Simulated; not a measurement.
The calculation used DFT PBE, scalar-relativistic, plane waves, PAW.

Cutoff 420 eV; k points 8×8×8 on the computed 4-atom cell (Γ-centred); Gaussian smearing, width 0.10 eV; no spin polarisation.

```
Ga Se
1.0
     4.43246    0.00000    0.00000
     0.00000    4.43246    0.00000
     0.00000    0.00000    4.43246
Ga Se
3 1
Direct
  0.03040 0.50693 0.45994
  0.50000 0.00000 0.50000
  0.50000 0.50000 0.00000
  0.00000 0.00000 0.00000
```

Q: Is this geometry at equilibrium? Which atom feels the largest force?

A: It isn't. Atom 1 (Ga) feels (-0.19, -0.03, 0.19) eV/Å, 0.267 eV/Å in size.

Q: Give all forces and the stress.

A:
| atom | Fx | Fy | Fz |
| --- | --- | --- | --- |
| Ga1 | -0.190 | -0.032 | 0.185 |
| Ga2 | 0.128 | 0.031 | 0.081 |
| Ga3 | 0.147 | -0.015 | -0.186 |
| Se4 | -0.085 | 0.016 | -0.081 |
Stress (GPa, compression positive):
```
-0.37  0.01 -0.09
 0.01 -0.36 -0.01
-0.09 -0.01 -0.28
```

Spin polarisation was left out, and a magnetic state may lie lower.

The PBE single point behind this (4 atoms in its input) took 1.7 min of wall time on one thread (processor not recorded). Launch command: `dft run input.yaml --threads 1 --pin off --max-ram 1331MiB --backend cpu --events-out ev --progress --plain --runs-dir out`. The program was a development build.
